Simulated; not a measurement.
## YPO4 — 17O NMR of the central transition

Cell: a Materials Project structure (computed, not necessarily an observed phase).

Space group P6_222 (No. 180); a = 6.9604, c = 6.2924 Å, γ = 120.00°.

```
site  Wyckoff  site symmetry       x       y       z
   Y       3d            222  0.5000  0.5000  0.8333
   P       3c            222  0.5000  0.5000  0.3333
   O      12k              1  0.4452  0.3044  0.4858
```

One atom of each set is listed.

Method: Kohn–Sham DFT, PBE, plane waves and PAW, scalar-relativistic, 420 eV cutoff, Γ-centred 4×4×4 k-points, Fermi–Dirac smearing 0.02 eV.

17O has I = 5/2 and Q = -25.58 mb (Pyykkö 2018); at 16.4 T its Larmor frequency is ν₀ = 94.7 MHz. Only the quadrupole interaction is simulated: positions count from each site's isotropic chemical shift, and J coupling is left out, as are shift anisotropy and dipolar coupling, which fast spinning averages.

Task: Simulate the second-order pattern (fast magic-angle spinning, Gaussian broadening 0.2 kHz) of site O (1 P at 1.55 Å; also 2 Y at 2.33–2.50 Å).

Result: The calculation gives C_Q = -4.81 MHz and η = 0.37, so ν_Q = 0.721 MHz and the centre of gravity lies at -16.2 ppm (-1.53 kHz).

(offset (kHz), height): (-3.922, 0), (-3.795, 2), (-3.668, 7), (-3.541, 9), (-3.414, 9), (-3.288, 9), (-3.161, 10), (-3.034, 10), (-2.907, 12), (-2.780, 23), (-2.653, 36), (-2.526, 42), (-2.399, 47), (-2.272, 60), (-2.146, 86), (-2.019, 94), (-1.892, 79), (-1.765, 70), (-1.638, 68), (-1.511, 67), (-1.384, 69), (-1.257, 75), (-1.130, 87), (-1.003, 100), (-0.877, 89), (-0.750, 73), (-0.623, 63), (-0.496, 57), (-0.369, 51), (-0.242, 33), (-0.115, 8), (0.012, 0)

At O V_zz points along its bond to P (within 2°).

Timing: the run behind this (18 atoms in its input) took 21 s on one thread of AMD EPYC 9R14 (Zen 4). The command was `dft run input.yaml --threads 1 --pin off --max-ram 2560MiB --backend cpu --events-out ev --progress --plain --runs-dir out`. The host was shared, and the program was a development build.
